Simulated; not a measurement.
Set up this calculation, as the native input.

| Quantity | Value |
| --- | --- |
| Task | relaxation of cell and atoms |
| Functional | LDA |
| Potentials or basis | all-electron LAPW, scalar-relativistic |
| Basis error allowed | 0.001 eV/atom |
| k mesh | 7 × 7 × 7 |
| Occupations | fermi-dirac, width 0.05 eV |
| Spin | no spin polarisation |

Crystal: LaSb.

```
La Sb
1.0
     0.00000    3.24500    3.24500
     3.24500    0.00000    3.24500
     3.24500    3.24500    0.00000
La Sb
1 1
Cartesian
  0.0000 0.0000 0.0000
  3.2450 3.2450 3.2450
```

These files were run (other wordings do the same):

input.yaml

```yaml
crystal:
  lattice:
    - [0.0, 3.245, 3.245]
    - [3.245, 0.0, 3.245]
    - [3.245, 3.245, 0.0]
  atoms:
    - { symbol: La, position: [0.0, 0.0, 0.0] }
    - { symbol: Sb, position: [0.5, 0.5, 0.5] }
kpoints:
  mp_grid: { grid: [7, 7, 7] }
scf:
  occupations: { method: fermi_dirac, width: 0.05 }
hamiltonian:
  xc: lda
  pseudopotentials: { kind: all_electron, lapw: { basis_error: 0.001 } }
output:
  forces: true
  stress: true
relax:
  f_tol: 0.02
  max_steps: 60
  cell: {}
```

Potentials or basis: all-electron LAPW, scalar-relativistic.

The run is started by

```sh
$ dft run input.yaml --threads 2 --pin off --max-ram 6144MiB --backend cpu --events-out ev --progress --plain --runs-dir out
```

It gave:

```yaml
Relaxed_volume: 32.82 Å³/atom
Relaxed_cell: a = 4.528 Å, b = 4.528 Å, c = 4.528 Å, α = 60.00°, β = 60.00°, γ = 60.00°
Space_group_after_relaxing_to_0.05_Å: Fm-3m (No. 225)
Energy_gained_by_relaxing: 10.0 meV/atom
Ionic_steps: 5
Pressure_after_relaxing: 0.0 GPa
```

Run time: 12 s on 2 threads of Arm Neoverse V2, on a shared host, peak memory 0.29 GiB.
